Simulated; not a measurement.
B2W:

```
W B
1.0
     3.02000    0.00000    0.00000
    -1.51000    2.61540    0.00000
     0.00000    0.00000    3.05000
W B
1 2
Direct
  0.00000 0.00000 0.00000
  0.66667 0.33333 0.50000
  0.33333 0.66667 0.50000
```

| Quantity | Value |
| --- | --- |
| Program | unnamed code |
| Task | single point |
| Functional | PBE |
| Potentials or basis | built-in PAW |
| Cutoff | 420 eV (not typed: the program's choice for these potentials) |
| k mesh | 10 × 10 × 9 |
| Occupations | fermi-dirac, width 0.05 eV |
| Spin | no spin polarisation |

On this cell: pressure 37.6 GPa; largest force under 0.003 eV/Å; band gap on the k mesh none (metal or under the smearing width).

The same run follows on a disturbed copy (atoms moved at random, drawn with an rms of 0.05 Å):

```
W B
1.0
     3.02000    0.00000    0.00000
    -1.51000    2.61540    0.00000
     0.00000    0.00000    3.05000
W B
1 2
Direct
  0.00077 0.00275 0.99415
  0.65802 0.32904 0.50565
  0.33901 0.68483 0.49488
```

Problem. What changes?

Solution. The energy (extrapolated to zero smearing) moves by +12.7 meV/atom; pressure 38.2 GPa; largest force 1.051 eV/Å; band gap on the k mesh none (metal or under the smearing width).

Forces on the atoms (eV/Å):
```
W   -0.098  0.037  0.383
B    0.175  0.946 -0.422
B   -0.077 -0.983  0.040
```

Stress tensor (GPa, compression positive):
```
32.97  0.09 -0.17
 0.09 32.62 -0.13
-0.17 -0.13 49.04
```

Caveats: the pressure on the cell as given is tens of GPa (some runs).

Time and hardware: of two timed runs behind this (PBE single point; inputs of 3 atoms), the shorter needed 0.73 s of wall time and the longer 5 s, on 2 threads of Intel Xeon 6975P-C (Granite Rapids). Launch command: `dft run input.yaml --threads 2 --pin off --max-ram 5120MiB --backend cpu --events-out ev --progress --plain --runs-dir out`. The hosts were shared, so the times are rough. The program was a development build.
